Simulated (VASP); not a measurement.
# ZnF2 (P4_2/mnm) in VASP: single point with PBE

Aim: the single point of ZnF2 with PBE.

All numbers are computed with VASP 6.6.1; they aren't measurements. Logs are shortened: lines on timing, memory, paths and dates and some standing lists are left out, and cuts for length are marked.

### Step 1. Starting point

It takes space group P4_2/mnm (No. 136, tetragonal). The conventional cell has a = 4.705 Å, b = 4.705 Å, c = 3.134 Å, α = 90.00°, β = 90.00°, γ = 90.00°. Around Zn (site symmetry mmm) lie 6 F at 2.01 to 2.05 Å. F (site symmetry m2m) is surrounded by 3 Zn at 2.01 to 2.05 Å.

### Step 2. Single point, PBE

Contents of INCAR:

```
PREC     = Accurate       # precision mode
ENCUT    = 520            # plane-wave cutoff, eV
EDIFF    = 1E-6           # SCF threshold, eV
ISMEAR   = 0              # smearing method
SIGMA    = 0.012          # smearing width, eV
LREAL    = F              # projectors in reciprocal space
LASPH    = T              # aspherical terms in the spheres
NELM     = 80             # most SCF steps
ALGO     = Normal         # electronic algorithm
ISIF     = 2              # what is computed and relaxed
LWAVE    = F              # write WAVECAR
LCHARG   = F              # write CHGCAR
GGA      = PE             # functional
```

Contents of KPOINTS:

```
regular mesh
0
Gamma
  6 6 9
```

Contents of POSCAR:

```
ZnF2
1.0
    4.7048000000      0.0000000000      0.0000000000
    0.0000000000      4.7048000000      0.0000000000
    0.0000000000      0.0000000000      3.1338000000
Zn F
2 4
Direct
    0.5000000000      0.5000000000      0.5000000000
    0.0000000000      0.0000000000      0.0000000000
    0.8024000000      0.1976000000      0.5000000000
    0.6976000000      0.6976000000      0.0000000000
    0.1976000000      0.8024000000      0.5000000000
    0.3024000000      0.3024000000      0.0000000000
```

Potentials or basis: VASP PAW PBE potentials, release 64 (Zn, F).

Run with:

```console
$ cat potpaw_PBE.64/Zn/POTCAR potpaw_PBE.64/F/POTCAR > POTCAR
$ mpirun -np 1 vasp_std > vasp.out
```

OUTCAR:

```text
PREC = Accurate
   ENCUT = 520
   EDIFF = 1E-6
   ISMEAR = 0
   LREAL = F
   LASPH = T
   NELM = 80
   ISIF = 2
   GGA = PE

 ion  position               nearest neighbor table
   1  0.500  0.500  0.500-   3 2.01   5 2.01   4 2.05   6 2.05   4 2.05   6 2.05
   2  0.000  0.000  0.000-   4 2.01   6 2.01   5 2.05   3 2.05   3 2.05   5 2.05
   3  0.802  0.198  0.500-   1 2.01   2 2.05   2 2.05
   4  0.698  0.698  0.000-   2 2.01   1 2.05   1 2.05
   5  0.198  0.802  0.500-   1 2.01   2 2.05   2 2.05
   6  0.302  0.302  0.000-   2 2.01   1 2.05   1 2.05

  LATTYP: Found a simple tetragonal cell.
 ALAT       =     4.7048000000
 C/A-ratio  =     0.6660856997

  Lattice vectors:

 A1 = (   4.7048000000,   0.0000000000,   0.0000000000)
 A2 = (   0.0000000000,   4.7048000000,   0.0000000000)
 A3 = (   0.0000000000,   0.0000000000,   3.1338000000)

Analysis of symmetry for initial positions (statically):
=====================================================================
 Subroutine PRICEL returns:
 Original cell was already a primitive cell.

 Routine SETGRP: Setting up the symmetry group for a
 simple tetragonal supercell.

 Subroutine GETGRP returns: Found 16 space group operations
 (whereof  8 operations were pure point group operations)
 out of a pool of 16 trial point group operations.

The static configuration has the point symmetry D_2h.
 The point group associated with its full space group is D_4h.

Analysis of symmetry for dynamics (positions and initial velocities):
=====================================================================
 Subroutine PRICEL returns:
 Original cell was already a primitive cell.

 Routine SETGRP: Setting up the symmetry group for a
 simple tetragonal supercell.

 Subroutine GETGRP returns: Found 16 space group operations
 (whereof  8 operations were pure point group operations)
 out of a pool of 16 trial point group operations.

The dynamic configuration has the point symmetry D_2h.
 The point group associated with its full space group is D_4h.

 Subroutine INISYM returns: Found 16 space group operations
 (whereof  8 operations are pure point group operations),
 and found     1 'primitive' translations

----------------------------------------------------------------------------------------

                                     Primitive cell

  volume of cell :      69.3671

  direct lattice vectors                    reciprocal lattice vectors
     4.704800000  0.000000000  0.000000000     0.212548886  0.000000000  0.000000000
     0.000000000  4.704800000  0.000000000     0.000000000  0.212548886  0.000000000
     0.000000000  0.000000000  3.133800000     0.000000000  0.000000000  0.319101410

  length of vectors
     4.704800000  4.704800000  3.133800000     0.212548886  0.212548886  0.319101410

  position of ions in fractional coordinates (direct lattice)
     0.500000000  0.500000000  0.500000000
     0.000000000  0.000000000  0.000000000
     0.802400000  0.197600000  0.500000000
     0.697600000  0.697600000  0.000000000
     0.197600000  0.802400000  0.500000000
     0.302400000  0.302400000  0.000000000

  ion indices of the primitive-cell ions
   primitive index   ion index
                 1           1
                 2           2
                 3           3
                 4           4
                 5           5
                 6           6

----------------------------------------------------------------------------------------

 KPOINTS: regular mesh

Automatic generation of k-mesh.
 Grid dimensions read from file:
 generate k-points for:    6    6    9

 Generating k-lattice:

  Cartesian coordinates                     Fractional coordinates (reciprocal lattice)
     0.035424814  0.000000000  0.000000000     0.166666667  0.000000000  0.000000000
     0.000000000  0.035424814  0.000000000     0.000000000  0.166666667  0.000000000
     0.000000000  0.000000000  0.035455712     0.000000000  0.000000000  0.111111111

  Length of vectors
     0.035424814  0.035424814  0.035455712

  Shift w.r.t. Gamma in fractional coordinates (k-lattice)
     0.000000000  0.000000000  0.000000000

 Subroutine IBZKPT returns following result:
 ===========================================

 Found     50 irreducible k-points:

 Following reciprocal coordinates:
            Coordinates               Weight
  0.000000  0.000000  0.000000      1.000000
  0.166667  0.000000  0.000000      4.000000
  0.333333  0.000000  0.000000      4.000000
  0.500000  0.000000  0.000000      2.000000
  0.166667  0.166667  0.000000      4.000000
  0.333333  0.166667  0.000000      8.000000
[... 16 lines left out ...]
  0.333333  0.000000  0.222222      8.000000
  0.500000  0.000000  0.222222      4.000000
 [... further k-points ...]
   k-points           NKPTS =     50   k-points in BZ     NKDIM =     50   number of bands    NBANDS=     31
   number of dos      NEDOS =    301   number of ions     NIONS =      6
   total plane-waves  NPLWV =  31104
   dimension x,y,z NGX =    36 NGY =   36 NGZ =   24
   dimension x,y,z NGXF=    72 NGYF=   72 NGZF=   48
   ions per type =               2   4
   NGX,Y,Z   is equivalent  to a cutoff of  12.72, 12.72, 12.73 a.u.
   NGXF,Y,Z  is equivalent  to a cutoff of  25.44, 25.44, 25.46 a.u.
 SYSTEM =  unknown system
   PREC   = accura    normal or accurate (medium, high low for compatibility)
   ISTART =      0    job   : 0-new  1-cont  2-samecut
   ICHARG =      2    charge: 1-file 2-atom 10-const
   ISPIN  =      1    spin polarized calculation?
   LNONCOLLINEAR =      F non collinear calculations
   LSORBIT =      F    spin-orbit coupling
   LASPH  =      T    aspherical Exc in radial PAW
   ENCUT  =  520.0 eV  38.22 Ry    6.18 a.u.   8.75  8.75  5.83*2*pi/ulx,y,z
   NELM   =     80;   NELMIN=  2; NELMDL= -5     # of ELM steps
   EDIFF  = 0.1E-05   stopping-criterion for ELM
   LREAL  =      F    real-space projection
   EDIFFG = 0.1E-04   stopping-criterion for IOM
   NSW    =      0    number of steps for IOM
   IBRION =     -1    ionic relax: 0-MD 1-quasi-New 2-CG
   NFREE  =      0    steps in history (QN), initial steepest desc. (CG)
   ISIF   =      2    stress and relaxation
   ISYM   =      2    0-nonsym 1-usesym 2-fastsym
   POTIM  = 0.5000    time-step for ionic-motion
   TEBEG  =    0.0;   TEEND  =   0.0 temperature during run
   PSTRESS=    0.0 pullay stress
   NELECT =      52.0000    total number of electrons
   NUPDOWN=      -1.0000    fix difference up-down
   EMIN   =  10.00;   EMAX   =-10.00  energy-range for DOS
   EFERMI =   0.00;   METHOD = LEGACY
   ISMEAR =     0;   SIGMA  =   0.01  broadening in eV -4-tet -1-fermi 0-gaus
   EFERMI_NEDOS =   21; number of points for ismear=-14 and -15
   IALGO  =     38    algorithm
   IMIX   =      4    mixing-type and parameters
     AMIX     =   0.40;   BMIX     =  1.00
     AMIX_MAG =   1.60;   BMIX_MAG =  1.00
  volume/ion in A,a.u.               =      11.56        78.02
  Fermi-wavevector in a.u.,A,eV,Ry     =   1.487161  2.810327 30.091308  2.211649
  Thomas-Fermi vector in A             =   2.600357
   LORBIT       =      0    0 simple, 1 ext, 2 COOP (PROOUT), +10 PAW based schemes
   GGA     = PE    functional components
   LHFCALC =     F    Hartree Fock is set to
   AEXX    =    0.0000 exact exchange contribution
   IVDW    =     0    specifies the selected vdW correction
   LEPSILON=     F    determine dielectric tensor
   LRPA    =     F    only Hartree local field effects (RPA)
 non-spin polarized calculation
 Gauss-broadening in eV      SIGMA  =   0.01
  energy-cutoff  :      520.00
  volume of cell :       69.37
 maximum number of plane-waves:      1899
 NGX is ok and might be reduce to    36
   NGX = 17   NGY = 17   NGZ = 11

 number of electron      51.9999958 magnetization

 Free energy of the ion-electron system (eV)
  ---------------------------------------------------
  ext. energy  EPLUGINS =         0.00000000
  ---------------------------------------------------
  free energy    TOTEN  =       -23.15822573 eV

  energy without entropy =      -23.15822573  energy(sigma->0) =      -23.15822573

 E-fermi :  -1.0114     XC(G=0): -10.2771

 val. band max:       -1.1026081913   @ k =   0.0000   0.0000   0.0000
 cond. band min:       2.3722961382   @ k =   0.0000   0.0000   0.0000
 fundamental gap:      3.4749043295
 Fermi energy:        -1.0114100883

 k-point     1 :       0.0000    0.0000    0.0000
  band No.  band energies     occupation
      1     -23.0122      2.00000
      2     -22.2422      2.00000
      3     -22.2422      2.00000
      4     -22.1978      2.00000
      5      -7.3764      2.00000
      6      -6.4832      2.00000
[... 23 lines left out ...]
     30       8.5361      0.00000
     31      12.3922      0.00000

 k-point     2 :       0.1667    0.0000    0.0000
  band No.  band energies     occupation
      1     -22.9696      2.00000
      2     -22.3327      2.00000
      3     -22.2330      2.00000
      4     -22.1647      2.00000
      5      -7.2406      2.00000
      6      -6.4384      2.00000
[... 23 lines left out ...]
     30       9.1127      0.00000
     31      12.0882      0.00000

 k-point     3 :       0.3333    0.0000    0.0000
  band No.  band energies     occupation
      1     -22.8498      2.00000
      2     -22.4931      2.00000
      3     -22.2088      2.00000
      4     -22.1594      2.00000
      5      -6.8768      2.00000
      6      -6.3490      2.00000
[... 23 lines left out ...]
     30       9.4865      0.00000
     31      11.7851      0.00000

 k-point     4 :       0.5000    0.0000    0.0000
  band No.  band energies     occupation
      1     -22.6788      2.00000
      2     -22.6788      2.00000
      3     -22.1797      2.00000
      4     -22.1797      2.00000
      5      -6.4596      2.00000
      6      -6.4596      2.00000
[... 635 lines left out ...]
     30       9.8939      0.00000
     31      11.6458      0.00000

 k-point    23 :       0.3333    0.0000    0.2222
  band No.  band energies     occupation
      1     -22.7218      2.00000
      2     -22.4308      2.00000
      3     -22.2050      2.00000
      4     -22.1803      2.00000
      5      -6.5913      2.00000
      6      -6.1238      2.00000
[... 23 lines left out ...]
     30      10.1975      0.00000
     31      11.3757      0.00000

 k-point    24 :       0.5000    0.0000    0.2222
  band No.  band energies     occupation
      1     -22.5808      2.00000
      2     -22.5808      2.00000
      3     -22.1900      2.00000
      4     -22.1900      2.00000
      5      -6.2046      2.00000
      6      -6.2046      2.00000
[... 23 lines left out ...]
     30      10.2269      0.00000
     31      11.7590      0.00000

 [... further k-points ...]

------------------------ aborting loop because EDIFF is reached ----------------------------------------

  FORCE on cell =-STRESS in cart. coord.  units (eV):
  Direction    XX          YY          ZZ          XY          YZ          ZX
  --------------------------------------------------------------------------------------
  -------------------------------------------------------------------------------------
  Total        2.7513661      2.7513661      3.0940771      0.0000000      0.0000000      0.0000000
  in kB       63.5485079     63.5485079     71.4641293      0.0000000      0.0000000      0.0000000
  external PRESSURE =      66.1870483 kB  Pullay stress =       0.0000000 kB

 VOLUME and BASIS-vectors are now :
 -----------------------------------------------------------------------------
  energy-cutoff  :      520.00
  volume of cell :       69.37
      direct lattice vectors                 reciprocal lattice vectors
     4.704800000  0.000000000  0.000000000     0.212548886  0.000000000  0.000000000
     0.000000000  4.704800000  0.000000000     0.000000000  0.212548886  0.000000000
     0.000000000  0.000000000  3.133800000     0.000000000  0.000000000  0.319101410

 POSITION                                       TOTAL-FORCE (eV/Angst)
 -----------------------------------------------------------------------------------
      2.35240      2.35240      1.56690         0.000000      0.000000      0.000000
      0.00000      0.00000      0.00000         0.000000      0.000000      0.000000
      3.77513      0.92967      1.56690         0.008612     -0.008612      0.000000
      3.28207      3.28207      0.00000        -0.008612     -0.008612      0.000000
      0.92967      3.77513      1.56690        -0.008612      0.008612     -0.000000
      1.42273      1.42273      0.00000         0.008612      0.008612     -0.000000
 -----------------------------------------------------------------------------------
    total drift:                               -0.000000      0.000000      0.000000

  FREE ENERGIE OF THE ION-ELECTRON SYSTEM (eV)
  ---------------------------------------------------
  free  energy   TOTEN  =       -23.1582257286 eV

  energy  without entropy=      -23.1582257286  energy(sigma->0) =      -23.15822573
```

Wall time 38 s (1 thread of Intel Xeon 6975P-C (Granite Rapids), shared host); peak memory 0.22 GiB.

Results:

| Property | Result |
| --- | --- |
| Free energy | -23.1582 eV |
| Pressure | 6.6 GPa |
| Largest force | 0.012 eV/Å |
| Band gap on the k mesh | 3.47 eV, direct |

Forces on the atoms (eV/Å):
```
Zn   0.000  0.000  0.000
Zn   0.000  0.000  0.000
F    0.009 -0.009  0.000
F   -0.009 -0.009  0.000
F   -0.009  0.009  0.000
F    0.009  0.009  0.000
```

Caveat: an odd mesh through Γ misses points on the zone boundary, where band edges often lie.

### Step 3. For comparison

An earlier run on the cell as given: functional PBE; potentials or basis VASP PAW PBE potentials, release 64 (Zn, F); cutoff 520 eV; k mesh 6 × 6 × 9; occupations fermi-dirac, width 0.05 eV; no spin polarisation.

- Pressure: 6.6 GPa
- Largest force: 0.012 eV/Å
- Band gap on the k mesh: 3.47 eV, direct
